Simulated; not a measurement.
Runs of the program on BiClO. It takes space group P4/nmm (No. 129, tetragonal). The conventional cell has a = 3.886 Å, b = 3.886 Å, c = 7.349 Å, α = 90.00°, β = 90.00°, γ = 90.00°. Bi (site symmetry 4mm) is surrounded by 4 O at 2.31 Å. Cl (site symmetry 4mm) is surrounded by 5 Bi at 3.06 to 3.50 Å and 4 O at 3.24 Å and 4 Cl at 3.50 Å. Around O (site symmetry -4m2) lie 4 Bi at 2.31 Å.

```tsv
task	level	spin	cell	k mesh	points for each segment of the path	gap on the mesh (eV)	pressure (GPa)	relaxed volume (Å³/atom)	largest force (eV/Å)
band structure	LDA	SOC, no magnetisation	as given	5 × 5 × 3	14	2.28	-2.7	-	0.13
band structure	LDA	off	as given	7 × 7 × 4	14	2.49	-3.1	-	0.12
relaxation of cell and atoms	LDA	off	relaxed	7 × 7 × 4	-	(a)	0.0	17.72	-
relaxation of cell and atoms	BLYP+D4	off	relaxed	7 × 7 × 4	-	2.75	0.0	18.97	-
relaxation of cell and atoms	PBEsol	off	relaxed	7 × 7 × 4	-	2.52	0.0	18.46	0.01
relaxation of cell and atoms	RPBE	off	relaxed	7 × 7 × 4	-	2.75	0.0	24.27	-
relaxation of cell and atoms	revPBE+D4	off	relaxed	7 × 7 × 4	-	2.72	0.0	18.59	0.01
relaxation of cell and atoms	revPBE+D3(BJ)	off	relaxed	7 × 7 × 4	-	2.75	0.0	18.49	-
relaxation of cell and atoms	BLYP+D3(BJ)	off	relaxed	7 × 7 × 4	-	2.79	0.0	(c)	-
band structure	RPBE	off	as given	7 × 7 × 4	14	2.72	7.1	-	0.44
band structure	PBEsol	SOC, no magnetisation	as given	5 × 5 × 3	14	2.32	0.2	-	0.22
band structure	PBEsol	off	as given	7 × 7 × 4	14	2.52	(b)	-	0.10
```

Alike in all rows: potentials or basis built-in PAW; cutoff (eV) 420; smearing fermi-dirac 0.05 eV.

**Question.** Estimate the missing entries.

**Answer.** (a) 2.55; (b) -0.2; (c) 18.76.

Caveats: the PAW data sets come from PBE, with cores solved anew for the run's functional, which leaves a small shift of forces and pressure; spin-orbit coupling is left out, which as a rule narrows the gap of such compounds by several tenths of an eV (some runs); odd divisions of the mesh miss points on the zone boundary, where band edges often lie, so the gap on the mesh can be too wide (some runs); the plane-wave basis is chosen anew once the cell has moved, so the energies of steps on either side of that aren't comparable (some runs); the k mesh misses the band edges, so the gap on the mesh is wider than the one along the path (some runs); the volume moved by over 15 % (some runs); this functional lacks dispersion, which binds the layers, so the pressure and a relaxed spacing across them are unreliable, and here the layers came unbound (some runs).

A k mesh can miss the band edges, and rows without SOC leave out spin-orbit coupling on Bi.

Runs at the PBE level aren't shown here.

Cost: 12 timed runs behind this (inputs of 6 atoms) needed 6.2 s to 2.5 min of wall time each (median 11 s), on 2 threads of various AMD EPYC, Arm Neoverse and Intel Xeon processors. Of these: PBEsol band structure, 6.2 s; revPBE+D3(BJ) cell relaxation, 8.6 s; BLYP+D4 cell relaxation, 10 s; LDA cell relaxation, 16 s; RPBE cell relaxation, 41 s; PBEsol band structure with spin-orbit coupling, 2.5 min. Launch command: `dft run input.yaml --threads 2 --pin off --max-ram 5632MiB --backend cpu --events-out ev --progress --plain --runs-dir out`. Each time covers all that its run computed. The hosts were shared with other jobs. The program was a development build.
